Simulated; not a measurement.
What TaBe2 must beat in the Ta–Be system

Computed with DFT PBE, scalar-relativistic, plane waves, PAW. Settings: cutoff 420 eV, Γ-centred meshes spaced at most about 0.3 Å⁻¹, and about 0.25 Å⁻¹ or finer for metals (2π included), Gaussian smearing. No spin polarisation.

The zero of energy is the elements' standard structures at the same level; no fitted shifts are applied.

All energies are static (0 K, no zero-point motion). These runs have no spin–orbit coupling, which can matter for Ta.

The table holds the lowest structure computed at each composition within 0.1 eV/atom of the hull, and the phase in question; other known phases may be missing.

| phase | form | source | x(Be) | ΔE_f (eV/atom) |
| --- | --- | --- | --- | --- |
| Ta | element | - | 0.0000 | -0.001 |
| Ta2Be | I4/mcm | Materials Project | 0.3333 | -0.165 |
| Ta3Be2 | P4/mbm | Materials Project | 0.4000 | -0.180 |
| TaBe2 | cubic Laves (C15) type, Fd-3m | Materials Project | 0.6667 | ? |
| TaBe3 | R-3m | Materials Project | 0.7500 | -0.234 |
| Ta2Be17 | R-3m | Materials Project | 0.8947 | -0.181 |
| TaBe12 | I4/mmm | Materials Project | 0.9231 | -0.137 |
| Be | element | - | 1.0000 | 0.000 |

The lowest database cell of Ta (-0.001) lies slightly below the reference, hence the non-zero entry.

Question: Below what formation energy would TaBe2 be stable against the other rows?

Answer: The lowest mixture at x = 0.6667 joins Ta3Be2 (x = 0.4000) and TaBe3 (x = 0.7500). The lever rule gives a share t = (0.6667 − 0.4000)/(0.7500 − 0.4000) = 0.762 of the atoms in TaBe3, so the tie line stands at -0.180 + 0.762 × (-0.234 − (-0.180)) = -0.221 eV/atom.

Question: What does the calculation give, and what follows?

Answer: The cell (cubic Laves (C15) type, Fd-3m; a = 6.521 Å) has -0.188 eV/atom, 33 meV/atom above the line. So it would part into Ta3Be2 and TaBe3 at 0 K.
